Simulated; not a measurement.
Rough cost of magnetic runs on NaNiO₂ (C2/m), 2 threads of Arm Neoverse V2, on a shared host.

```xyz
4
Lattice="2.6650 -1.4300 0.0000 2.6650 1.4300 0.0000 -1.9577 0.0000 5.2360" Properties=species:S:1:pos:R:3 pbc="T T T"
Na    1.6862    0.0000    2.6180
Ni    0.0000    0.0000    0.0000
O    -0.0746    0.0000    4.1626
O     3.4469    0.0000    1.0734
```

```csv
run,"functional, mesh",k points solved,bands,iterations,wall time (s),peak memory (GiB)
LAPW: total moment held at 0 μB,"PBE, 12×12×6",242,26,14,100,2
PAW: total moment held at 0.5 μB,"PBE, 12×12×6",242,24,14,25,0.58
PAW: total moment held at 0.7 μB,"PBE, 12×12×6",242,24,14,19,0.57
PAW: total moment held at 0.25 μB,"PBE, 12×12×6",242,24,15,21,0.58
PAW: field of 500 T on the spins,"PBE, 12×12×6",242,24,19,24,0.58
LAPW: no spin polarisation,"PBE, 12×12×6",242,26,13,91,1.6
PAW: total moment held at 1.35 μB,"PBE, 12×12×6",242,25,13,19,0.58
LAPW: field of 500 T on the spins,"PBE, 12×12×6",242,27,20,230,2.1
PAW: total moment held at 1.2 μB,"PBE, 12×12×6",242,25,14,24,0.58
```

(1) Roughly how much dearer is an iteration by LAPW than by PAW among the runs with the first row's mesh and spin treatment (collinear)?

Answers

(1) About 7 times (medians of wall time over iterations; times from a shared host are rough).
